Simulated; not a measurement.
AgI, DFT, LDA, all-electron PAW with datasets made for the crystal, scalar-relativistic, run on 1 thread of Arm Neoverse V1 on a shared host.

The cell comes from COD entry 1509387, which wasn't checked; take it as a given geometry. The listed cell was then made from it by scaling, straining or moving an atom.

Command: `dft run input.yaml --threads 1 --pin off --max-ram 4096MiB --backend cpu --events-out ev --progress --plain --runs-dir out`

```yaml
crystal:
  lattice:
    - [4.58, -0.0229, -0.0229]
    - [-0.0229, 4.58, -0.0229]
    - [-0.03, -0.03, 6.0]
  atoms:
    - { symbol: Ag, position: [0.0, 0.0, 0.0] }
    - { symbol: Ag, position: [0.5, 0.5, 0.0] }
    - { symbol: I, position: [0.5, 0.0, 0.3] }
    - { symbol: I, position: [0.0, 0.5, 0.7] }
kpoints:
  mp_grid: { grid: [6, 6, 5] }
scf:
  occupations: { method: fermi_dirac, width: 0.02 }
hamiltonian:
  xc: lda
  pseudopotentials: { kind: all_electron, datasets: crystal }
output:
  forces: true
  stress: true
  eigenvalues: true
  efg: { contact_densities: true }
```

(1) How large is the problem that the program sets up?

(2) About how long does it take, and how much memory does it use?

(3) And the same cell and mesh by PAW with the default files, asked for forces, stress, eigenvalues, efg, on the same hardware?

## Answers

(1) 55 irreducible k-points, 1043 plane waves at Γ, 22 bands.

(2) 26 s of wall time for 10 SCF iterations, with a peak of 0.69 GiB. Times on shared machines scatter by tens of per cent.

(3) 19 s, peak memory 0.52 GiB.
